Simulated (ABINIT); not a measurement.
A run of ABINIT 10.8.3 (patched build) is set up as follows.

run.abi

```
# Pseudopotentials
pp_dirpath "./"
pseudos "Zr.LDA_PW-JTH.xml, S.LDA_PW-JTH.xml"

# Structure
acell 5.1784842734 3.65162466 9.1978883068 Angstrom
rprim
     1.0000000000     0.0000000000     0.0000000000
     0.0000000000     1.0000000000     0.0000000000
    -0.1291837451     0.0000000000     0.9916206734
ntypat 2
znucl 40 16
natom 8
typat 1 1 2 2 2 2 2 2
xred
     0.7152415500     0.2500000000     0.3482132700
     0.2847584500     0.7500000000     0.6517867300
     0.4766156600     0.7500000000     0.1761873800
     0.5233843400     0.2500000000     0.8238126200
     0.7621364200     0.7500000000     0.5527937500
     0.2378635800     0.2500000000     0.4472062500
     0.1257356200     0.2500000000     0.8240944100
     0.8742643800     0.7500000000     0.1759055900
chkprim 0
chksymtnons 0
tolsym 1.0e-6

# Plane-wave basis
ecut 20.0
pawecutdg 40.0
pawovlp -1

# k points
kptopt 1
ngkpt 4 5 2
nshiftk 1
shiftk 0.0 0.0 0.0

# Exchange and correlation
ixc 7

# Bands and occupations
nband 36
occopt 3
tsmear 0.00183747

# SCF cycle
nstep 100
tolvrs 1.0e-9

# Output
iomode 3
prtwf 0
prtden 0
prteig 0
prtebands 0

# Relaxation
ionmov 2
ntime 60
tolmxf 0.0002
optcell 2
dilatmx 1.08
ecutsm 0.5
```

Potentials or basis: JTH PAW LDA v2.0.

The run is started by

```bash
$ mpirun --bind-to none -np 4 abinit run.abi > log 2>&1
```

(1) What does it give for the relaxed volume?

(2) Estimate the band gap on the k mesh.

(3) Predict the space group after relaxing (to 0.05 Å).

(4) What does it give for the relaxed cell?

Answers

(1) 19.65 Å³/atom.

(2) 0.88 eV, indirect (least direct gap 1.02 eV).

(3) P2_1/m (No. 11).

(4) a = 5.025 Å, b = 3.582 Å, c = 8.801 Å, α = 90.00°, β = 97.17°, γ = 90.00°.

Caveat: an odd mesh through Γ misses points on the zone boundary, where band edges often lie.

Time and hardware: a run of the LDA cell relaxation behind this (8 atoms in its input) took 24 min (wall time) on 4 MPI ranks of Arm Neoverse V1. The host was shared with other jobs.
